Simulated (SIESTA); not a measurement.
# NiS2 (Vaesite) (Pa-3) in SIESTA: reference runs, part 2 of 2

SIESTA 5.4.2. The steps go on from the part before.

## 3. Single point, PBE, collinear spin, ferromagnetic start (atoms moved at random, drawn with an rms of 0.05 Å)

Contents of NiS2.fdf:

```
SystemName                      Vaesite
SystemLabel                     NiS2
NumberOfSpecies                 2
NumberOfAtoms                   12
%block ChemicalSpeciesLabel
  1  28 Ni
  2  16 S
%endblock ChemicalSpeciesLabel

LatticeConstant                 1.0 Ang
%block LatticeVectors
     5.6873000000     0.0000000000     0.0000000000
     0.0000000000     5.6873000000     0.0000000000
     0.0000000000     0.0000000000     5.6873000000
%endblock LatticeVectors
AtomicCoordinatesFormat         Fractional
%block AtomicCoordinatesAndAtomicSpecies
     0.0011910000     0.4982880000     0.5041800000  1  Ni
     0.4922170000     0.4968050000     0.0035610000  1  Ni
     0.4984710000     0.0010580000     0.4933840000  1  Ni
    -0.0025750000    -0.0011250000     0.0024630000  1  Ni
     0.3941670000     0.1089610000     0.8958700000  2  S
     0.1118170000     0.8962330000     0.3946880000  2  S
     0.8905870000     0.4078290000     0.1103130000  2  S
     0.6021010000     0.6056270000     0.6053760000  2  S
     0.6094300000     0.8949660000     0.1037950000  2  S
     0.8908900000     0.1088310000     0.6011470000  2  S
     0.1049950000     0.6059980000     0.8948870000  2  S
     0.3988320000     0.3939560000     0.4020560000  2  S
%endblock AtomicCoordinatesAndAtomicSpecies

%block kgrid.MonkhorstPack
    5   0   0  0.0
    0   5   0  0.0
    0   0   5  0.0
%endblock kgrid.MonkhorstPack
XC.Functional                   GGA
XC.Authors                      PBE
PAO.BasisSize                   DZP
PAO.EnergyShift                 0.003 Ry
Mesh.Cutoff                     800 Ry
Spin                            polarized
%block DM.InitSpin
    1   1.000
    2   1.000
    3   1.000
    4   1.000
    5   0.000
    6   0.000
    7   0.000
    8   0.000
    9   0.000
   10   0.000
   11   0.000
   12   0.000
%endblock DM.InitSpin
OccupationFunction              FD
ElectronicTemperature           0.05 eV
MaxSCFIterations                200
SCF.MustConverge                false
SCF.Mixer.Method                Pulay
SCF.Mixer.Weight                0.1
SCF.Mixer.History               10
SCF.DM.Tolerance                5.0e-05
SCF.H.Tolerance                 1.0e-03 eV
WriteForces                     true
Charge.Mulliken                 end
%block PAO.Basis
  Ni 5
  n=3 0 2
    2.432 0.000
  n=4 0 2
    7.095 0.000
  n=3 1 2
    2.716 0.000
  n=4 1 1
    7.095
  n=3 2 2
    4.466 0.000
%endblock PAO.Basis
```

Potentials or basis: PseudoDojo 0.4 standard (PBE files), DZP (energy shift 0.003 Ry; two zetas on semicore shells).

Command:

```bash
$ siesta < NiS2.fdf > NiS2.out 2>&1
```

NiS2.out:

```text
Version         : 5.4.2

[... 6 lines left out ...]
 NOTE: Please see the manual for full details and compatibility measures.

reinit: Reading from standard input
reinit: Dumping input in INPUT_TMP.26290
************************** Dump of input data file ****************************
SystemName                      Vaesite
SystemLabel                     NiS2
NumberOfSpecies                 2
NumberOfAtoms                   12
%block ChemicalSpeciesLabel
  1  28 Ni
  2  16 S
%endblock ChemicalSpeciesLabel
LatticeConstant                 1.0 Ang
%block LatticeVectors
     5.6873000000     0.0000000000     0.0000000000
     0.0000000000     5.6873000000     0.0000000000
     0.0000000000     0.0000000000     5.6873000000
%endblock LatticeVectors
AtomicCoordinatesFormat         Fractional
%block AtomicCoordinatesAndAtomicSpecies
     0.0011910000     0.4982880000     0.5041800000  1  Ni
     0.4922170000     0.4968050000     0.0035610000  1  Ni
     0.4984710000     0.0010580000     0.4933840000  1  Ni
    -0.0025750000    -0.0011250000     0.0024630000  1  Ni
     0.3941670000     0.1089610000     0.8958700000  2  S
     0.1118170000     0.8962330000     0.3946880000  2  S
     0.8905870000     0.4078290000     0.1103130000  2  S
     0.6021010000     0.6056270000     0.6053760000  2  S
     0.6094300000     0.8949660000     0.1037950000  2  S
     0.8908900000     0.1088310000     0.6011470000  2  S
     0.1049950000     0.6059980000     0.8948870000  2  S
     0.3988320000     0.3939560000     0.4020560000  2  S
%endblock AtomicCoordinatesAndAtomicSpecies
%block kgrid.MonkhorstPack
    5   0   0  0.0
    0   5   0  0.0
    0   0   5  0.0
%endblock kgrid.MonkhorstPack
[... 852 lines left out ...]

mulliken: Spin DOWN

Species: Ni
Atom  Qatom  Qorb
               3s      3s      4s      4s      3py     3pz     3px     3py
               3pz     3px     4py     4pz     4px     3dxy    3dyz    3dz2
               3dxz    3dx2-y2 3dxy    3dyz    3dz2    3dxz    3dx2-y2
   1  8.984   0.979   0.016   0.246  -0.050   0.994   0.994   0.994   0.012
              0.012   0.012   0.153   0.155   0.152   0.995   1.000   0.896

              0.996   0.906  -0.100  -0.100  -0.089  -0.100  -0.090
   2  8.982   0.979   0.016   0.245  -0.049   0.994   0.994   0.994   0.012
              0.012   0.012   0.154   0.152   0.154   0.998   0.999   0.905
[... 5 lines left out ...]
              0.997   0.897  -0.100  -0.100  -0.089  -0.100  -0.090
   4  8.979   0.979   0.016   0.262  -0.057   0.994   0.994   0.994   0.012
              0.012   0.012   0.148   0.150   0.153   0.993   0.996   0.900

              0.993   0.900  -0.098  -0.098  -0.088  -0.098  -0.088

Species: S
Atom  Qatom  Qorb
               3s      3s      3py     3pz     3px     3py     3pz     3px
               3Pdxy   3Pdyz   3Pdz2   3Pdxz   3Pdx2-y2
   5  3.009   0.827   0.054   0.580   0.601   0.587   0.071   0.059   0.068
              0.034   0.033   0.031   0.032   0.031
   6  3.011   0.827   0.054   0.595   0.601   0.573   0.063   0.061   0.074
              0.034   0.032   0.031   0.035   0.031
   7  3.005   0.824   0.055   0.616   0.567   0.573   0.055   0.078   0.075
              0.032   0.032   0.032   0.035   0.031
   8  3.007   0.818   0.058   0.572   0.587   0.590   0.076   0.068   0.069
              0.035   0.035   0.033   0.034   0.033
   9  3.012   0.824   0.055   0.589   0.597   0.578   0.066   0.064   0.073
              0.035   0.033   0.031   0.035   0.032
  10  3.010   0.828   0.054   0.589   0.606   0.578   0.066   0.059   0.070
              0.034   0.032   0.030   0.033   0.031
  11  3.010   0.817   0.058   0.598   0.572   0.574   0.065   0.077   0.076
              0.035   0.035   0.033   0.036   0.033
  12  3.009   0.812   0.060   0.565   0.584   0.584   0.082   0.074   0.073
              0.036   0.036   0.035   0.034   0.035

mulliken: Qtot =       60.001

Mulliken Atomic Populations:
Atom #   charge [q] valence [e]      Sz [e]  Species
     1     0.033280   17.966720   -0.000314  Ni
     2     0.036609   17.963391   -0.000433  Ni
     3     0.037072   17.962928   -0.000267  Ni
     4     0.041323   17.958677    0.000148  Ni
     5    -0.018739    6.018739   -0.000081  S
     6    -0.022941    6.022941   -0.000017  S
     7    -0.010250    6.010250   -0.000024  S
     8    -0.014158    6.014158   -0.000082  S
     9    -0.023036    6.023036   -0.000081  S
    10    -0.020969    6.020969   -0.000015  S
    11    -0.020162    6.020162   -0.000017  S
    12    -0.018029    6.018029   -0.000095  S
 Total     0.000000               -0.001277

Job completed
```

Wall time 19 min (1 thread of Intel Xeon 6975P-C (Granite Rapids), shared host); peak memory 0.82 GiB.

What came out:

| Quantity | Value |
| --- | --- |
| Free energy | -20665.4522 eV |
| Pressure | -2.2 GPa |
| Largest force | 1.266 eV/Å |
| Band gap on the k mesh | none (metal or under the smearing width) |
| Net moment | 0.00 μB per cell |

Forces in eV/Å, atoms in the order of the input:
```
Ni  -0.044  0.094 -0.082
Ni   0.192  0.142 -0.059
Ni   0.106 -0.016  0.193
Ni   0.086  0.124 -0.087
S   -0.321  0.178 -0.256
S   -0.022 -0.230 -0.264
S   -0.290 -0.820  0.300
S    0.692  0.642  0.703
S    0.112 -0.210  0.257
S   -0.031  0.114  0.451
S    0.334  0.498 -0.334
S   -0.813 -0.514 -0.823
```

Levels at points of the mesh, in eV from the Fermi level:
Spin up:
| k point | band 58 | band 59 | band 60 | band 61 | band 62 | band 63 |
| --- | --- | --- | --- | --- | --- | --- |
| (0.00, 0.00, 0.00) | -0.54 | -0.53 | 1.05 | 1.11 | 1.13 | 1.17 |
Spin down:
```tsv
k point	band 57	band 58	band 59	band 60	band 61	band 62	band 63	band 64
(0.00, 0.00, 0.00)	-0.55	-0.54	-0.53	1.05	1.11	1.13	1.17	1.65
```

Caveat: short orbitals over semicore shells can move pressures by several GPa; the basis of atomic orbitals isn't converged, which shifts pressures, moduli and gaps.
